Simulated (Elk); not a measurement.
An Elk run on HfPt with settings drawn from a wide range, so not all are converged; totals and levels move with the basis, and no second program has checked them. The calculation used Elk 11.2.3 with local patches, DFT, PBE, all-electron APW+lo, Dirac cores, scalar-relativistic bands. Elk's input is in atomic units.

Command: `OMP_NUM_THREADS=1 elk` The run took about 52 s on 1 thread of a shared machine.

```
tasks
  0
  110
  115
  195

xctype
  20

rgkmax
  8.5

gmaxvr
  10

lmaxapw
  10

lmaxo
  8

lmaxi
  3

nrmtscf
  2

nempty
  8

epspot
  1e-07

epsengy
  1e-05

maxscl
  60

swidth
  0.004

stype
  3

lradstp
  2

mixtype
  1

hmaxvr
  4

tforce
  .true.

sppath
  './'

avec
  6.06284894430 0.00000000000 0.00000000000
  0.00000000000 6.06284894430 0.00000000000
  0.00000000000 0.00000000000 6.06284894430

atoms
  2
  'Hf.in'
  1
  0.000000000000 0.000000000000 0.000000000000   0.000 0.000 0.000
  'Pt.in'
  1
  0.500000000000 0.500000000000 0.500000000000   0.000 0.000 0.000

ngridk
  5 5 5
```

Muffin-tin radii in the species files: Pt 2.43, Hf 2.43 bohr.

The geometry is COD entry 1522741, unchecked; take it as a test cell. The listed cell was then made from it by scaling, straining or moving an atom.

Spin–orbit coupling is left out, though it moves levels of the heavy atoms by tenths of an eV or more.

Q: What does the run give?

A: It converged; total energy -33544.6090 Ha, charge error 0.0009 e; sphere charges Hf1 69.59, Pt2 76.48 e; gap none; Hf1 core levels 1s 65197.5, 2s 11139.1, 2p1/2 10637.5, 2p3/2 9445.5, 3s 2534.5, 3p1/2 2312.4, 3p3/2 2056.9, 3d3/2 1681.4, 3d5/2 1625.7, 4s 507.0, 4p1/2 416.0, 4p3/2 357.5, 4d3/2 208.1, 4d5/2 197.4 eV below the Fermi level; 34 SCF iterations.
